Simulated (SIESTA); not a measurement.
The system is CdTe.

```
Te Cd
1.0
     4.63327    0.00000    0.00000
    -2.31663    4.01253    0.00000
     0.00000    0.00000    7.60243
Te Cd
2 2
Cartesian
  2.3166 1.3375 6.6494
  0.0000 2.6750 2.8481
  2.3166 1.3375 3.8040
  0.0000 2.6750 0.0028
```

Measurements of this composition are mostly on another form, of space group No. 216.

| Property | Result |
| --- | --- |
| Program | SIESTA 5.4.2 |
| Task | single point |
| Functional | PBE |
| Potentials or basis | PseudoDojo 0.4 standard (PBE files) |
| Basis | DZP (energy shift 0.002 Ry) |
| Grid cutoff | 800 Ry |
| Energy shift | 0.002 Ry |
| k mesh | 7 × 7 × 4 |
| Occupations | fermi-dirac, width 0.05 eV |
| Spin | no spin polarisation |

On this cell: pressure 1.0 GPa; largest force 0.005 eV/Å; band gap on the k mesh 0.95 eV, direct.

The same run follows on a disturbed copy (atoms moved at random, drawn with an rms of 0.05 Å):

```
Te Cd
1.0
     4.63327    0.00000    0.00000
    -2.31663    4.01253    0.00000
     0.00000    0.00000    7.60243
Te Cd
2 2
Direct
  0.66062 0.33362 0.87128
  0.33317 0.66559 0.37525
  0.67246 0.32369 0.50309
  0.33344 0.67466 0.99884
```

**Question.** What does the disturbed cell give?

**Answer.** The energy moves by +3.9 meV/atom; pressure 1.1 GPa; largest force 0.333 eV/Å; band gap on the k mesh 0.91 eV, direct.

Forces in eV/Å, atoms in the order of the input:
```
Te   0.058  0.142  0.247
Te   0.190 -0.152 -0.091
Cd  -0.193  0.148 -0.227
Cd  -0.055 -0.138  0.071
```

Stress tensor (GPa, compression positive):
```
 0.64  0.16 -0.26
 0.16  1.40  0.02
-0.26  0.02  1.22
```

Caveats: semicore shells carry a single zeta, which can move pressures by several GPa and volumes by a few percent; spin-orbit coupling is left out, which moves the levels of the heavy elements; the basis of atomic orbitals isn't converged, which shifts pressures, moduli and gaps.

Cost: of two timed runs behind this (PBE single point; inputs of 4 atoms), the shorter took 46 s of wall time and the longer 54 s, on one thread of Arm Neoverse V2. Launch command: `siesta < CdTe.fdf > CdTe.out 2>&1`. The hosts were shared with other jobs.
